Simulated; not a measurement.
# ¹¹⁹Sn Mössbauer parameters in La₂SnS₅

Cell: a Materials Project structure (computed, not necessarily an observed phase), atoms as given.

Space group Pbam (No. 55); a = 7.9839, b = 11.3341, c = 4.0190 Å.

| site | Wyckoff | site symmetry | x | y | z |
| --- | --- | --- | --- | --- | --- |
| La | 4h | ..m | 0.5751 | 0.1689 | 0.5000 |
| Sn | 2a | ..2/m | 0.5000 | 0.5000 | 0.0000 |
| S7 | 4h | ..m | 0.6872 | 0.4307 | 0.5000 |
| S11 | 4g | ..m | 0.8577 | 0.2016 | 0.0000 |
| S13 | 2c | ..2/m | 0.5000 | 0.0000 | 0.0000 |

One atom of each set is listed.

Method: Kohn–Sham DFT, PBE, plane waves and PAW, scalar-relativistic, 420 eV cutoff, Γ-centred 4×3×8 k-points, Fermi–Dirac smearing 0.05 eV.

Isomer shifts (against SnO₂) follow from the electron density at the nucleus, δ = α(ρ − ρ₀), with α = 0.099 mm s⁻¹ a₀³ and ρ₀ = 183191.44 a₀⁻³ from a line fitted to 8 measured compounds at this level of theory (rms miss 0.12 mm/s). ΔE_Q = ½eQV_zz(1 + η²/3)^½ with Q = -0.132 b for the 23.9 keV state.

Problem. Give the isomer shift and quadrupole splitting of each Sn site.

Solution. 

| site | atoms | first shell | ρ − ρ₀ (a₀⁻³) | δ (mm/s) | ΔE_Q (mm/s) | η |
| --- | --- | --- | --- | --- | --- | --- |
| Sn | 2 | 6 S at 2.55–2.62 Å | 12.9 | 1.27 | -0.38 | 0.63 |

The shift of Sn is between ionic Sn(IV) and covalent tin.

The run finds no gap above 0.1 eV (a metal, or nearly one), so the gradients can move by 10 % or more with the k-mesh. Without spin–orbit coupling (the program notes it for Sn) the gradients can shift by some per cent, and by up to a factor of two, as the program warns. Semilocal functionals make gaps too small and can close them, so the real compound need not be a metal.

The run took 52 s of wall time (52 s of CPU time) and 1.1 GiB at its peak, on 1 thread of Intel Xeon 6975P-C (Granite Rapids) (x86_64; 32 cores open to the job, memory cap 2.5 GiB, no GPU), a shared host with a load of 0.4 a core.
